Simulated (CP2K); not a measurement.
Mg:

```
CELL_PARAMETERS angstrom
3.17386 0.00000 0.00000
1.58693 2.74864 0.00000
1.58693 0.91621 2.59144
ATOMIC_POSITIONS crystal
Mg 0.00000 0.00000 0.00000
```

This isn't the form of Mg at room conditions, which is hcp.

```yaml
Program: CP2K 2026.2
Task: relaxation of cell and atoms
Functional: HLE16
Potentials_or_basis: POTENTIAL_UZH Mg GTH-PBE-q10; TZVP-MOLOPT-PBE-GTH basis
Density_cutoff: 19048 eV
k_mesh: 8 × 8 × 8
Occupations: fermi-dirac, width 0.05 eV
Spin: no spin polarisation
```

At the start: pressure -6.0 GPa; volume 22.61 Å³/atom.

Question: Where does the relaxation end?

Answer: Over 7 steps the energy falls by 63.5 meV/atom and the volume is 19.53 Å³/atom (-13.6 %); space group R-3m (No. 166, to 0.05 Å).

Step by step:
```tsv
step	energy change (eV)	largest force (eV/Å)	volume (Å³)
1	0.0000	0.0000	22.61
2	-0.0028	0.0000	22.53
3	-0.0583	0.0000	18.92
4	-0.0637	0.0000	19.66
5	-0.0636	0.0000	19.54
6	-0.0635	0.0000	19.53
7	-0.0635	0.0000	19.53
```

Final structure:
```
Mg
1.0
     3.05584    0.00000    0.00000
     1.58689    2.61237    0.00000
     1.58689    0.91617    2.44690
Mg
1
Cartesian
  0.0000 0.0000 0.0000
```

Caveat: the potentials were made for a functional far from this one; the potentials were made for another functional, which shifts forces and pressure; the basis of atomic orbitals isn't converged, which shifts pressures, moduli and gaps; the run breaks the cell's symmetry a little.

Timing: the HLE16 cell relaxation behind this took 44 s (wall time) on one thread of AMD EPYC 9R45 (Zen 5). The command was `OMP_NUM_THREADS=1 cp2k.psmp -i mg_vcrelax.inp -o mg_vcrelax.out`. The host was shared with other jobs.
